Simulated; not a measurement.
Crystal: TaCuN2.

```
Ta Cu N
1.0
     1.56800    0.90529    5.81267
    -1.56800    0.90529    5.81267
     0.00000   -1.81057    5.81267
Ta Cu N
1 1 2
Direct
  0.50000 0.50000 0.50000
  0.00000 0.00000 0.00000
  0.88100 0.88100 0.88100
  0.11900 0.11900 0.11900
```

Base run:

| Property | Result |
| --- | --- |
| Program | unnamed code |
| Functional | r2SCAN |
| Potentials or basis | all-electron LAPW, scalar-relativistic |
| Cutoff | 415 eV (chosen from the basis error) |
| Basis error allowed | 0.002 eV/atom |
| k mesh | 10 × 10 × 10 |
| Occupations | fermi-dirac, width 0.05 eV |
| Spin | no spin polarisation |

Its results: band gap on the k mesh 1.32 eV, indirect (least direct gap 1.67 eV); pressure 20.7 GPa; largest force 6.693 eV/Å.

Q: The run is repeated on the same cell with these changes: functional from r2SCAN to LDA. What comes out?

A: Band gap on the k mesh 0.92 eV, indirect (least direct gap 1.37 eV); pressure 12.3 GPa; largest force 6.284 eV/Å.

r2SCAN gives the wider gap, since meta-GGAs in the generalised Kohn-Sham scheme recover part of the derivative discontinuity.

Caveats: spin-orbit coupling is left out, which moves the levels of the heavy elements; forces of over 1 eV/Å show positions far from the minimum, so gaps and moduli don't describe the material at rest.

A k mesh can miss the band edges.

Wall time of the runs with 4 atoms in the input: LDA band structure, 71 s; r2SCAN band structure, 81 s. They ran on 2 threads of Arm Neoverse V2. Launch command: `dft run input.yaml --threads 2 --pin off --max-ram 8192MiB --backend cpu --events-out ev --progress --plain --runs-dir out`. Each time covers all that its run computed. The hosts were shared, and the program was a development build.
